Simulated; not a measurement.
The calculation used DFT PBE, scalar-relativistic, plane waves, PAW. Settings: cutoff 420 eV, Γ-centred meshes spaced at most about 0.3 Å⁻¹ (2π included), Gaussian smearing. No spin polarisation.

All energies are static (0 K, no zero-point motion).

Two relaxed structures of ZrBr₄:

A.

```
Zr Br
1.0
     4.69121    0.00000    0.00000
     0.00000    4.69121    0.00000
     0.00000    0.00000    7.87240
Zr Br
1 4
Direct
  0.00000 0.00000 0.00000
  0.50000 0.00000 0.20598
  0.00000 0.50000 0.79402
  0.50000 0.00000 0.79402
  0.00000 0.50000 0.20598
```

B.

```
Zr Br
1.0
    12.71069    0.00000    0.00000
     0.00000   12.71069    0.00000
     0.00000    0.00000   12.71069
Zr Br
8 32
Direct
  0.13435 0.13435 0.13435
  0.86565 0.86565 0.86565
  0.36565 0.86565 0.63435
  0.86565 0.63435 0.36565
  0.63435 0.13435 0.36565
  0.13435 0.36565 0.63435
  0.63435 0.36565 0.86565
  0.36565 0.63435 0.13435
  0.97540 0.51848 0.25345
  0.02460 0.48152 0.74655
  0.52460 0.48152 0.75345
  0.02460 0.01848 0.24655
  0.25345 0.97540 0.51848
  0.47540 0.51848 0.24655
  0.97540 0.98152 0.75345
  0.74655 0.02460 0.48152
  0.47540 0.98152 0.74655
  0.75345 0.52460 0.48152
  0.52460 0.01848 0.25345
  0.24655 0.47540 0.51848
  0.24655 0.02460 0.01848
  0.75345 0.97540 0.98152
  0.74655 0.47540 0.98152
  0.25345 0.52460 0.01848
  0.51848 0.25345 0.97540
  0.48152 0.74655 0.02460
  0.01848 0.24655 0.02460
  0.98152 0.75345 0.97540
  0.98152 0.74655 0.47540
  0.01848 0.25345 0.52460
  0.48152 0.75345 0.52460
  0.51848 0.24655 0.47540
  0.24694 0.24694 0.24694
  0.75306 0.75306 0.75306
  0.25306 0.75306 0.74694
  0.75306 0.74694 0.25306
  0.74694 0.24694 0.25306
  0.24694 0.25306 0.74694
  0.74694 0.25306 0.75306
  0.25306 0.74694 0.24694
```

Question: Which would you expect to be lower, and how large is the difference?

Answer: B is lower, by 0.34 eV/atom. A has space group P4/mmm (No. 123), 34.7 Å³/atom and a gap of 0.23 eV on its mesh; B has space group Pa-3 (No. 205), 51.3 Å³/atom and a gap of 3.84 eV. Counting Br atoms around Zr (those within 1.25 times the shortest such distance or 1.15 times the sum of covalent radii), A has Zr 8 and B has Zr 4. Origin: A, invented; B, reached from a Materials Project cell.

Weakly bound directions are ill-defined at this level, which has no dispersion term (P4/mmm, Pa-3), and this can change margins and order among such cells. Kohn–Sham gaps at this level usually fall short of measured ones. Cells relaxed within their symmetry can be saddle points.
